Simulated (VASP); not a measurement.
Crystal: Ga2Cu.

```xyz
3
Lattice="2.8300 0.0000 0.0000 0.0000 2.8300 0.0000 0.0000 0.0000 5.8390" Properties=species:S:1:pos:R:3 pbc="T T T"
Ga    1.4150    1.4150    1.7225
Ga    1.4150    1.4150    4.1165
Cu    0.0000    0.0000    0.0000
```

- Program: VASP 6.6.1
- Task: relaxation of cell and atoms
- Functional: PBE
- Potentials or basis: VASP PAW PBE potentials, release 64 (Ga_d, Cu)
- Cutoff: 520 eV
- k mesh: 12 × 12 × 6
- Occupations: gaussian, width 0.1 eV
- Spin: no spin polarisation

At the start: pressure 1.6 GPa; volume 15.59 Å³/atom.

Problem. How do energy, volume and symmetry change on relaxing?

Solution. Over 11 steps the energy falls by 21.7 meV/atom and the volume is 15.97 Å³/atom (+2.5 %); space group P4/mmm (No. 123, to 0.05 Å).

The path:
| step | energy change (eV) | largest force (eV/Å) | pressure (GPa) | volume (Å³) |
| --- | --- | --- | --- | --- |
| 1 | 0.0000 | 0.9770 | 1.55 | 46.76 |
| 2 | -0.0554 | 0.1178 | -0.21 | 47.79 |
| 3 | -0.0554 | 0.1142 | -0.22 | 47.79 |
| 4 | -0.0613 | 0.0642 | 0.04 | 47.70 |
| 5 | -0.0643 | 0.0005 | 0.42 | 47.59 |
| 6 | -0.0644 | 0.0066 | 0.52 | 47.57 |
| 7 | -0.0649 | 0.0153 | -0.18 | 48.01 |
| 8 | -0.0649 | 0.0105 | 0.02 | 47.90 |
| 9 | -0.0649 | 0.0100 | -0.06 | 47.92 |
| 10 | -0.0649 | 0.0111 | 0.02 | 47.91 |
| 11 | -0.0650 | 0.0007 | -0.07 | 47.92 |

Final structure:
```
Ga Cu
1.0
     2.86257    0.00000    0.00000
     0.00000    2.86257    0.00000
     0.00000    0.00000    5.84776
Ga Cu
2 1
Direct
  0.50000 0.50000 0.28309
  0.50000 0.50000 0.71691
  0.00000 0.00000 0.00000
```

Cost: the PBE cell relaxation behind this (3 atoms in its input) took 3.6 min of wall time on one MPI rank of Intel Xeon 6975P-C (Granite Rapids). The command was `mpirun -np 1 vasp_std > vasp.out`. The host was shared with other jobs.
